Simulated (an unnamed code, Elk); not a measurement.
**Ga2Cu: levels with and without spin–orbit coupling**

```
Ga Cu
1.0
     2.83000    0.00000    0.00000
     0.00000    2.83000    0.00000
     0.00000    0.00000    5.83900
Ga Cu
2 1
Direct
  0.50000 0.50000 0.29500
  0.50000 0.50000 0.70500
  0.00000 0.00000 0.00000
```

Atoms are numbered in the order listed.

The cell is COD entry 1524302, as deposited and not checked against the literature; nothing was relaxed.

All numbers are computed: DFT, PBE, all-electron APW+lo, Dirac cores, scalar-relativistic bands (Elk 11.2.3 with local patches); DFT, PBE, all-electron APW+lo, Dirac cores, scalar-relativistic bands with second-variational spin-orbit coupling (Elk 11.2.3 with local patches).

Sampling and basis: a Γ-centred 10×10×5 k mesh, Fermi–Dirac smearing of 0.0816 eV, R·Kmax = 8 on the mean sphere radius, lmax = 10, no spin polarisation; the unnamed code's LAPW agrees with Elk's plain run of this crystal in finding no gap (where the two part, Elk's levels and gaps are left out).

Levels between -6 and 4 eV, each run counted from its own valence-band top where it has a gap, else its Fermi level. Scalar levels are listed once for both spins; with the coupling every spinor state is counted. Levels near the edges of the range can cross them.

Question: At Γ (0.000, 0.000, 0.000) the scalar-relativistic levels are -4.03, -3.27, -3.22 (×2), -2.88. What are they with spin–orbit coupling?

Answer: -4.06 (×2), -3.41 (×2), -3.18 (×2), -3.15 (×2), -2.86 (×2).

Question: At M (0.500, 0.500, 0.000) the scalar-relativistic levels are -5.19, -4.09 (×2), -3.28, -2.55, -2.08 (×3), 1.35, 2.37, 2.56 (×2), 3.10. What are they with spin–orbit coupling?

Answer: -5.20 (×2), -4.14 (×2), -4.06 (×2), -3.27 (×2), -2.55 (×2), -2.12 (×2), -2.08 (×2), -2.05 (×2), 1.35 (×2), 2.37 (×2), 2.50 (×2), 2.62 (×2), 3.11 (×2).

Wall times with 3 atoms in the input: unnamed code, 2 min on one thread of Arm Neoverse V2. The unnamed code was a development build.
